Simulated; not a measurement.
# InP₃ (R-3m) under several functionals

Plane-wave DFT with scalar-relativistic PAW potentials. The same structure was relaxed (cell and atoms, symmetry kept) in separate runs at each level. No spin polarisation.

How do the levels PBE, PBEsol, r2SCAN compare?

```tsv
level	cutoff (eV)	k mesh	V (Å³/atom)	a (Å)	c (Å)	B0 (GPa)
PBEsol	420	6×6×6	19.598	7.430	9.838	57
r2SCAN	500	6×6×6	20.423	7.483	10.108	–
PBE	420	6×6×6	20.796	7.523	10.182	–
```

The usual order of volumes, PBEsol < PBE, holds here (19.598, 20.796 Å³/atom). As a rule PBEsol, built on the gradient expansion of slowly varying densities, lies between LDA and PBE; PBE's stronger gradient term for exchange weakens bonds. r2SCAN lies 1.8 % under PBE in volume.

Run times: 10 of the runs behind this needed 19 to 68 s of wall time each (median 27 s), on 2 threads of various Arm Neoverse and Intel Xeon processors. Shared hosts; development build.
